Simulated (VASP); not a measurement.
# FePt3 (Isoferroplatinum) (Pm-3m) in VASP: a series of runs, part 2 of 2

VASP 6.6.1. Earlier steps stand in the parts before.

## 3. Single point, PBE, collinear spin, ferromagnetic start

Input file INCAR:

```
ALGO = Normal
EDIFF = 1E-7
ENCUT = 520
GGA = PE
ISIF = 2
ISMEAR = 0
ISPIN = 2
LASPH = True
LCHARG = False
LMAXMIX = 4
LORBIT = 11
LREAL = False
LWAVE = False
MAGMOM = 0 0 0 3
NBANDS = 31
NELM = 100
PREC = Accurate
SIGMA = 0.02
```

Input file KPOINTS:

```
k-points
0
Gamma
  7 7 7
```

Input file POSCAR:

```
FePt3
1.0
    3.8640000000      0.0000000000      0.0000000000
    0.0000000000      3.8640000000      0.0000000000
    0.0000000000      0.0000000000      3.8640000000
Pt Fe
3 1
Cartesian
    1.9320000000      1.9320000000      0.0000000000
    1.9320000000      0.0000000000      1.9320000000
    0.0000000000      1.9320000000      1.9320000000
    0.0000000000      0.0000000000      0.0000000000
```

Potentials or basis: VASP PAW PBE potentials, release 54 (Pt, Fe).

Command:

```console
> cat potpaw_PBE.54/Pt/POTCAR potpaw_PBE.54/Fe/POTCAR > POTCAR
> mpirun -np 1 vasp_std > vasp.out
```

OUTCAR:

```text
EDIFF = 1E-7
   ENCUT = 520
   GGA = PE
   ISIF = 2
   ISMEAR = 0
   ISPIN = 2
   LASPH = True
   LORBIT = 11
   LREAL = False
   NELM = 100
   PREC = Accurate

 ion  position               nearest neighbor table
   1  0.500  0.500  0.000-   2 2.73   3 2.73   4 2.73   2 2.73   3 2.73   2 2.73   4 2.73   2 2.73
                             3 2.73   4 2.73   3 2.73   4 2.73
   2  0.500  0.000  0.500-   1 2.73   3 2.73   4 2.73   1 2.73   4 2.73   1 2.73   3 2.73   1 2.73
[... 1589 lines left out ...]
  volume of cell :       57.69
      direct lattice vectors                 reciprocal lattice vectors
     3.864000000  0.000000000  0.000000000     0.258799172  0.000000000  0.000000000
     0.000000000  3.864000000  0.000000000     0.000000000  0.258799172  0.000000000
     0.000000000  0.000000000  3.864000000     0.000000000  0.000000000  0.258799172

 POSITION                                       TOTAL-FORCE (eV/Angst)
 -----------------------------------------------------------------------------------
      1.93200      1.93200      0.00000         0.000000      0.000000      0.000000
      1.93200      0.00000      1.93200         0.000000      0.000000      0.000000
      0.00000      1.93200      1.93200         0.000000      0.000000      0.000000
      0.00000      0.00000      0.00000         0.000000      0.000000      0.000000
 -----------------------------------------------------------------------------------
    total drift:                                0.000000      0.000000     -0.000000

  FREE ENERGIE OF THE ION-ELECTRON SYSTEM (eV)
  ---------------------------------------------------
  free  energy   TOTEN  =       -27.2365660799 eV

  energy  without entropy=      -27.2358958483  energy(sigma->0) =      -27.23623096

 total charge

# of ion       s       p       d       tot
------------------------------------------
    1        0.683   0.649   8.065   9.397
    2        0.683   0.649   8.065   9.397
    3        0.683   0.649   8.065   9.397
    4        0.389   0.434   6.053   6.875
--------------------------------------------------
tot          2.436   2.381  30.248  35.065

 magnetization (x)

# of ion       s       p       d       tot
------------------------------------------
    1       -0.006  -0.035   0.439   0.398
    2       -0.006  -0.035   0.439   0.398
    3       -0.006  -0.035   0.439   0.398
    4        0.013   0.015   3.199   3.226
--------------------------------------------------
tot         -0.006  -0.089   4.516   4.421
```

stdout:

```text
POSCAR found type information on POSCAR PtFe
 POSCAR found :  2 types and       4 ions
 scaLAPACK will be used
 LDA part: xc-table for (Slater+PW92), standard interpolation
 POSCAR, INCAR and KPOINTS ok, starting setup
 FFT: planning ... GRIDC
 FFT: planning ... GRID_SOFT
 FFT: planning ... GRID
 WAVECAR not read
 entering main loop
```

Run time: 57 s. Hardware: 1 thread of Intel Xeon Platinum 8559C (Emerald Rapids), shared host; peak memory 0.21 GiB.

What came out:

```yaml
Free_energy: -27.2366 eV
Pressure: 9.1 GPa
Band_gap_on_the_k_mesh: none (metal or under the smearing width)
Net_moment: 4.47 μB per cell
Site_moments: Pt +0.40; Fe +3.23 μB
Valence_electrons_inside_the_program's_atomic_spheres: Pt 9.40; Fe 6.88
```

Levels at points of the mesh, in eV from the Fermi level:
Spin up:
```
           k point  band 19  band 20  band 21  band 22  band 23  band 24
(0.00, 0.00, 0.00)     0.41     0.41     0.41     1.55     1.55     1.55
```
Spin down:
```tsv
k point	band 12	band 13	band 14	band 15	band 16	band 17	band 18	band 19	band 20	band 21
(0.00, 0.00, 0.00)	-1.05	0.25	0.78	0.78	0.78	0.96	0.96	1.15	1.15	1.15
```

## 4. Single point, PBE, collinear spin, ferromagnetic start

Input file run.py:

```python
from ase.calculators.vasp import Vasp
from ase.dft.bandgap import bandgap
from ase.io import read

atoms = read('FePt3.cif')
atoms.set_initial_magnetic_moments([0.0, 0.0, 0.0, 3.0])
calc = Vasp(
    directory='calc',
    xc='pbe',
    pp='PBE',
    setups='recommended',
    pp_version='54',
    prec='Accurate',
    encut=520,
    ediff=1e-07,
    ismear=0,
    sigma=0.02,
    lreal=False,
    lasph=True,
    nelm=150,
    algo='Fast',
    isif=2,
    lwave=False,
    lcharg=False,
    ispin=2,
    lorbit=11,
    lmaxmix=4,
    kpts=[7, 7, 7],
    gamma=True,
)
atoms.calc = calc

print('energy (eV):', atoms.get_potential_energy())
print('free energy (eV):', atoms.get_potential_energy(force_consistent=True))
print('forces (eV/A):')
print(atoms.get_forces())
print('stress (eV/A^3, Voigt):', atoms.get_stress())
print('Fermi level (eV):', calc.get_fermi_level())
print('moment (muB):', atoms.get_magnetic_moment())
print('site moments (muB):', atoms.get_magnetic_moments())
gap, top, bottom = bandgap(calc)
print('band gap (eV):', gap, 'from (spin, k, band)', top, 'to', bottom)
```

Input file FePt3.cif:

```cif
data_FePt3
_cell_length_a 3.86400000
_cell_length_b 3.86400000
_cell_length_c 3.86400000
_cell_angle_alpha 90.00000000
_cell_angle_beta 90.00000000
_cell_angle_gamma 90.00000000
_space_group_name_H-M_alt 'P1'
_space_group_name_Hall 'P 1'
_space_group_IT_number 1
loop_
_space_group_symop_operation_xyz
'x,y,z'
loop_
_atom_site_label
_atom_site_type_symbol
_atom_site_symmetry_multiplicity
_atom_site_Wyckoff_symbol
_atom_site_fract_x
_atom_site_fract_y
_atom_site_fract_z
_atom_site_occupancy
Pt1 Pt 1 a 0.5000000000 0.5000000000 0.0000000000 1
Pt2 Pt 1 a 0.5000000000 0.0000000000 0.5000000000 1
Pt3 Pt 1 a 0.0000000000 0.5000000000 0.5000000000 1
Fe1 Fe 1 a 0.0000000000 0.0000000000 0.0000000000 1
```

Command:

```console
> python run.py
```

Run time: 56 s. Hardware: 1 thread of Intel Xeon Platinum 8559C (Emerald Rapids), shared host; peak memory 0.21 GiB.

The run converged. Its results:

- Free energy: -27.2366 eV
- Pressure: 9.1 GPa
- Band gap on the k mesh: none (metal or under the smearing width)
- Net moment: 4.47 μB per cell
- Site moments: Pt +0.40; Fe +3.23 μB
- Valence electrons inside the program's atomic spheres: Pt 9.40; Fe 6.88

Levels at points of the mesh, in eV from the Fermi level:
Spin up:
```
           k point  band 17  band 18  band 19  band 20  band 21  band 22  band 23  band 24  band 25
(0.00, 0.00, 0.00)    -0.89    -0.07     0.41     0.41     0.41     1.55     1.55     1.55     8.39
```
Spin down:
| k point | band 14 | band 15 | band 16 | band 17 | band 18 | band 19 |
| --- | --- | --- | --- | --- | --- | --- |
| (0.00, 0.00, 0.00) | 0.78 | 0.78 | 0.78 | 0.96 | 0.96 | 1.15 |

## 5. Single point, PBE, collinear spin, ferromagnetic start

Input file INCAR:

```
SYSTEM = FePt3
PREC = Accurate
ENCUT = 520
EDIFF = 1E-6
ISMEAR = 0
SIGMA = 0.012
LREAL = .FALSE.
LASPH = .TRUE.
NELM = 100
ALGO = Normal
ISIF = 2
LWAVE = .FALSE.
LCHARG = .TRUE.
ISPIN = 2
MAGMOM = 0 0 0 3
LORBIT = 11
LMAXMIX = 4
GGA = PE
LELF = .TRUE.
LVHAR = .TRUE.
NBANDS = 31
```

Input file KPOINTS:

```
Automatic mesh
0
G
  7 7 7
  0 0 0
```

Input file POSCAR:

```
FePt3
1.0
    3.8640000000      0.0000000000      0.0000000000
    0.0000000000      3.8640000000      0.0000000000
    0.0000000000      0.0000000000      3.8640000000
Pt Fe
3 1
Direct
    0.5000000000      0.5000000000      0.0000000000
    0.5000000000      0.0000000000      0.5000000000
    0.0000000000      0.5000000000      0.5000000000
    0.0000000000      0.0000000000      0.0000000000
```

Potentials or basis: VASP PAW PBE potentials, release 64 (Pt, Fe).

Command:

```console
> cat potpaw_PBE.64/Pt/POTCAR potpaw_PBE.64/Fe/POTCAR > POTCAR
> mpirun -np 1 vasp_std > vasp.out
```

It took 44 s on 1 thread of Intel Xeon 6975P-C (Granite Rapids), shared host; peak memory 0.21 GiB.

Results (log left out):

```yaml
Free_energy: -27.2364 eV
Pressure: 9.0 GPa
Band_gap_on_the_k_mesh: none (metal or under the smearing width)
Net_moment: 4.47 μB per cell
Site_moments: Pt +0.40; Fe +3.23 μB
Valence_electrons_inside_the_program's_atomic_spheres: Pt 9.40; Fe 6.88
```

Levels at points of the mesh, in eV from the Fermi level:
Spin up:
| k point | band 18 | band 19 | band 20 | band 21 | band 22 | band 23 | band 24 | band 25 |
| --- | --- | --- | --- | --- | --- | --- | --- | --- |
| (0.00, 0.00, 0.00) | -0.07 | 0.41 | 0.41 | 0.41 | 1.55 | 1.55 | 1.55 | 8.39 |
Spin down:
```tsv
k point	band 14	band 15	band 16	band 17	band 18	band 19
(0.00, 0.00, 0.00)	0.79	0.79	0.79	0.97	0.97	1.15
```

The run has no spin-orbit coupling, so splittings on Pt are missing.

## 6. For comparison

An earlier run on the cell as given: functional PBE; potentials or basis VASP PAW PBE potentials, release 64 (Pt, Fe); cutoff 520 eV; k mesh 7 × 7 × 7; occupations fermi-dirac, width 0.05 eV; collinear spin, ferromagnetic start; starting moments [0.0, 0.0, 0.0, 3.0] μB.

- Pressure: 8.7 GPa
- Band gap on the k mesh: none (metal or under the smearing width)
- Net moment: 4.25 μB per cell
- Site moments: Pt +0.34; Fe +3.19 μB
- Valence electrons inside the program's atomic spheres: Pt 9.39; Fe 6.88

## 7. Summary

| potentials or basis | smearing | gap on the mesh (eV) | pressure (GPa) | moment (μB) |
| --- | --- | --- | --- | --- |
| VASP PAW PBE potentials, release 64 (Pt, Fe) | fermi-dirac 0.05 eV | none | 8.7 | 4.25 |
| VASP PAW PBE potentials, release 54 (Pt, Fe) | gaussian 0.02 eV | none | 9.1 | 4.47 |
| VASP PAW PBE potentials, release 64 (Pt, Fe) | gaussian 0.012 eV | none | 9.0 | 4.47 |

Alike in all rows: task single point; level PBE; spin collinear, ferromagnetic start; cell as given; k mesh 7 × 7 × 7; cutoff (eV) 520.

Total energies depend on the potentials used, so only differences within one code and one set of settings carry meaning.
